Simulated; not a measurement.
**Energy ranking of BrNO structures**

Method: DFT PBEsol, scalar-relativistic, plane waves, PAW. Settings: cutoff 420 eV, Γ-centred meshes no coarser than 0.19 Å⁻¹ for metals and 0.3 Å⁻¹ for insulators (2π included), Gaussian smearing.

All energies are static (0 K, no zero-point motion). The comparison covers the computed candidates alone. The k mesh leaves about 4 meV/atom of noise in metals. No dispersion correction is applied, so the spacing between layers, chains or molecules is poorly fixed, and with it the volume and density (BrNO P2_1/c, BrNO P6_3/mmc, BrNO P4/nmm). Magnetic atoms first started from parallel or listed moments, and other orders weren't tried. A dash marks a run without spin. The functional can misorder magnetic and non-magnetic phases.

```tsv
#	started from	space group	atoms	V (Å³/atom)	ΔE (meV/atom)	gap on mesh (eV)	net m per atom / largest site m (μB)
1	database cell	P2_1/c (No. 14)	12	23.1	0	1.35	-
2	sites of a reported KZnP cell, changed	P6_3/mmc (No. 194)	6	17.3	1509	0.00	-
3	sites of a reported YClO cell, changed	P4/nmm (No. 129)	6	26.1	2168	0.00	1.00 / 2.76
```

The lowest structure: Space group P2_1/c (No. 14), monoclinic, a = 6.155 Å, b = 6.626 Å, c = 8.200 Å, β = 124.0°. Br has 2 N at 2.46–2.51 Å; around N lie 1 O at 1.12 Å; O has 1 N at 1.12 Å. Its energy against the elements is 0.029 eV/atom, so it is unstable even against them. The zero of energy is the lowest elemental structures computed at the same level (N₂, O₂ as molecules); no fitted shifts are applied.

```xyz
12
Lattice="6.1546 0.0000 0.0000 0.0000 6.6255 0.0000 -4.5811 0.0000 6.8006" Properties=species:S:1:pos:R:3 pbc="T T T"
Br    4.5972    4.1660    0.3282
Br   -0.7331    0.8532    3.0721
Br   -3.0236    2.4595    6.4724
Br    2.3066    5.7723    3.7285
N     3.0302    1.3101    2.6897
N     0.8339    4.6228    0.7106
N    -1.4567    5.3155    4.1109
N     0.7396    2.0027    6.0900
O     2.6437    2.2160    3.2331
O     1.2204    5.5287    0.1672
O    -1.0702    4.4095    3.5674
O     0.3531    1.0968    6.6334
```

The second: Space group P6_3/mmc (No. 194), hexagonal, a = 2.921 Å, c = 14.030 Å. Br has 6 Br at 2.92 Å; N has 3 O at 1.69 Å; O is coordinated by 3 N at 1.69 Å.

Timing: 9 of the runs behind this (inputs of 2 to 12 atoms) took 1.2 s to 11 min of wall time each (median 24 s), on 1 to 4 threads of Arm Neoverse V1 or Arm Neoverse V2 (where recorded). For example: PBEsol relaxation (2 runs, 2 atoms), 22 to 24 s each on one thread; PBEsol cell relaxation (4 runs, 4 to 12 atoms), 50 s to 11 min each on one thread. Launch command of the longest: `dft run input.yaml --threads 1 --pin off --max-ram 2560MiB --backend cpu --events-out ev --progress --plain --runs-dir out`. The times give a sense of scale, and aren't a controlled comparison. Some hosts were shared, and the program was a development build.
